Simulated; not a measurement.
**Al2Zn: what symmetry allows forces and stress to be**

```
CELL_PARAMETERS angstrom
2.86961 0.00000 0.00000
-1.43480 2.48515 0.00000
0.00000 0.00000 6.88593
ATOMIC_POSITIONS crystal
Al 0.33333 0.66667 0.28663
Al 0.66667 0.33333 0.71337
Zn 0.00000 0.00000 0.00000
```

These are results of an electronic-structure code, DFT PBE, scalar-relativistic, plane waves, PAW, not measurements.

Settings: cutoff 420 eV, Γ-centred mesh 18×18×6 on the computed 3-atom cell, Gaussian smearing of 0.10 eV; no spin polarisation.

This distorted cell has space group P-3m1, with 12 operations.

Problem. Without a calculation: in which directions can each atom feel a force?

Solution. A force must be left unchanged by every operation that keeps its atom in place, so it lies in the space that those operations leave fixed. Atoms that the group maps onto each other feel forces of one size.
```
atom site symmetry operations at the site equivalent to atom allowed force (Cartesian)
 Al1            3m.                       6                   1   along (0.00, 0.00, 1.00)
 Al2            3m.                       6                   1   along (0.00, 0.00, 1.00)
 Zn3           -3m.                      12                   3                       none
```

That leaves 1 independent force component of 9. A relaxation in this cell that keeps the symmetry moves the atoms in these directions alone.

Problem. And the stress tensor?

Solution. It must be invariant under the point group, which leaves 2 independent components: yz, xz, xy vanish; xx = yy.

Problem. Do the computed values obey this?

Solution. Yes. Forces (eV/Å):
```
Al1  0.000  0.000  1.719
Al2  0.000  0.000 -1.719
Zn3  0.000  0.000  0.000
```

Stress (GPa, compression positive, xx yy zz yz xz xy): 2.74 2.74 8.75 0.00 0.00 0.00. The program imposes the same operations on density, forces and stress, so this confirms the analysis and is no independent test of the calculation.

Cost: the PBE single point behind this (3 atoms in its input) needed 10 s of wall time on one thread (processor not recorded). Launch command: `dft run input.yaml --threads 1 --pin off --max-ram 1331MiB --backend cpu --events-out ev --progress --plain --runs-dir out`. The program was a development build.
